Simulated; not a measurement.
The calculation used an electronic-structure code, DFT PBE, scalar-relativistic, plane waves, PAW. Settings: cutoff 420 eV, Γ-centred meshes spaced at most about 0.3 Å⁻¹ (2π included), Gaussian smearing. No spin polarisation.

Each guess is relaxed in cell and atoms at zero pressure, on a coarse mesh first where it starts far from rest and then on a converged one. The steps can't lower the symmetry of the start, but it can rise. Energies are static (0 K, no zero-point motion).

Two unrelaxed guesses for CdS:

A.

```xyz
8
Lattice="6.7460 0.0000 0.0000 0.0000 6.7460 0.0000 0.0000 0.0000 4.0488" Properties=species:S:1:pos:R:3 pbc="T T T"
Cd    4.5907    4.5907    0.0000
Cd    1.2177    5.5284    2.0244
Cd    5.5284    1.2177    2.0244
Cd    2.1554    2.1554    0.0000
S     5.5284    5.5284    2.0244
S     1.2177    1.2177    2.0244
S     4.5907    2.1554    0.0000
S     2.1554    4.5907    0.0000
```

B.

```xyz
8
Lattice="-3.8285 3.8285 3.8285 3.8285 -3.8285 3.8285 3.8285 3.8285 -3.8285" Properties=species:S:1:pos:R:3 pbc="T T T"
Cd    1.2144    1.2144    1.2144
Cd    2.6141    2.6141   -2.6141
Cd    2.6141   -2.6141    2.6141
Cd   -2.6141    2.6141    2.6141
S     2.6141    2.6141    2.6141
S     1.2144    1.2144   -1.2144
S     1.2144   -1.2144    1.2144
S    -1.2144    1.2144    1.2144
```

Question: Which guess leads to the lower structure, and by how much?

Answer: A ends lower, by 85 meV/atom. A: P4_2/mnm at 23.0 Å³/atom → P4_2/mnm at 27.4 Å³/atom; B: I-43m at 28.1 Å³/atom → I-43m at 33.0 Å³/atom. Counting S atoms around Cd (those within 1.25 times the shortest such distance or 1.15 times the sum of covalent radii), the end of A and the end of B both have Cd 4. End of A. Conventional cell: a = 7.208 Å, c = 4.212 Å. Cd is surrounded by 4 S at 2.54–2.60 Å; around S lie 4 Cd at 2.54–2.60 Å. End of B. Conventional cell: a = 8.085 Å. Cd has 1 S at 2.47 Å and 3 S at 2.62 Å; S is surrounded by 1 Cd at 2.47 Å and 3 Cd at 2.62 Å.

Shaken at random and relaxed again, the end of A came back. Shaken at random and relaxed again, the end of B came back. Neither end is the lowest form computed: that has the wurtzite type, space group P6_3mc (No. 186), is reached from a cell as deposited in COD and lies 29 meV/atom below the better end. Some candidate types were left out of the draw beforehand, so a known form may be missing.
